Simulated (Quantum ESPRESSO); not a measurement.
# AgAu: band structure with PBEsol

The system is AgAu.

```
Au Ag
1.0
     2.93517    0.00000    0.00000
    -1.46758    2.54193    0.00000
     0.00000    0.00000    4.69691
Au Ag
1 1
Cartesian
  1.4676 0.8473 0.0000
  0.0000 0.0000 2.3485
```

The cell comes from a database or a generator and needn't be the stable form of this composition.

```json
{
  "Program": "Quantum ESPRESSO 7.5",
  "Task": "band structure",
  "Functional": "PBEsol",
  "Potentials or basis": "GBRV 1.5 PBEsol",
  "Cutoff": "762 eV",
  "Density cutoff": "6095 eV",
  "k mesh": "10 × 10 × 6",
  "Occupations": "fermi-dirac, width 0.05 eV",
  "Spin": "no spin polarisation",
  "Mixing beta": "0.5",
  "Most SCF iterations": "120",
  "SCF threshold": "4e-10 Ry"
}
```

| Property | Result |
| --- | --- |
| Pressure | -5.2 GPa |
| Band gap on the k mesh | none (metal or under the smearing width) |

Stress tensor (GPa, compression positive):
```
-5.88  0.00  0.00
 0.00 -5.88  0.00
 0.00  0.00 -3.85
```

Levels at the corners of the path, in eV from the Fermi level:
| point | band 11 | band 12 | band 13 | band 14 | band 15 | band 16 | band 17 | band 18 | band 19 | band 20 |
| --- | --- | --- | --- | --- | --- | --- | --- | --- | --- | --- |
| Γ | -4.06 | -3.84 | -3.84 | -2.42 | -2.42 | -0.40 | 3.58 | 14.89 | 17.38 | 17.58 |
| M | -3.58 | -2.78 | -2.20 | -1.80 | 0.12 | 1.38 | 6.44 | 7.24 | 8.57 | 10.05 |
| K | -3.59 | -2.72 | -2.58 | -2.46 | 1.84 | 3.25 | 3.29 | 9.36 | 9.70 | 9.84 |
| Γ | -4.06 | -3.84 | -3.84 | -2.42 | -2.42 | -0.40 | 3.58 | 14.89 | 17.38 | 17.58 |
| A | -4.42 | -4.39 | -3.09 | -3.09 | -2.61 | -2.61 | 11.15 | 11.87 | 14.88 | 15.86 |
| L | -2.82 | -2.72 | -2.43 | -1.80 | 0.53 | 0.73 | 3.37 | 4.94 | 12.91 | 13.68 |
| H | -3.69 | -3.61 | -2.63 | -2.30 | 3.66 | 3.84 | 4.50 | 5.90 | 5.99 | 6.24 |
| A | -4.42 | -4.39 | -3.09 | -3.09 | -2.61 | -2.61 | 11.15 | 11.87 | 14.88 | 15.86 |
| L | -2.82 | -2.72 | -2.43 | -1.80 | 0.53 | 0.73 | 3.37 | 4.94 | 12.91 | 13.68 |
| M | -3.58 | -2.78 | -2.20 | -1.80 | 0.12 | 1.38 | 6.44 | 7.24 | 8.57 | 10.05 |
| K | -3.59 | -2.72 | -2.58 | -2.46 | 1.84 | 3.25 | 3.29 | 9.36 | 9.70 | 9.84 |
| H | -3.69 | -3.61 | -2.63 | -2.30 | 3.66 | 3.84 | 4.50 | 5.90 | 5.99 | 6.24 |

It took 41 s on 2 MPI ranks on Arm Neoverse V2, with other jobs on the host, peak memory 0.38 GiB a rank.

Caveat: spin-orbit coupling is left out, which moves the levels of the heavy elements.
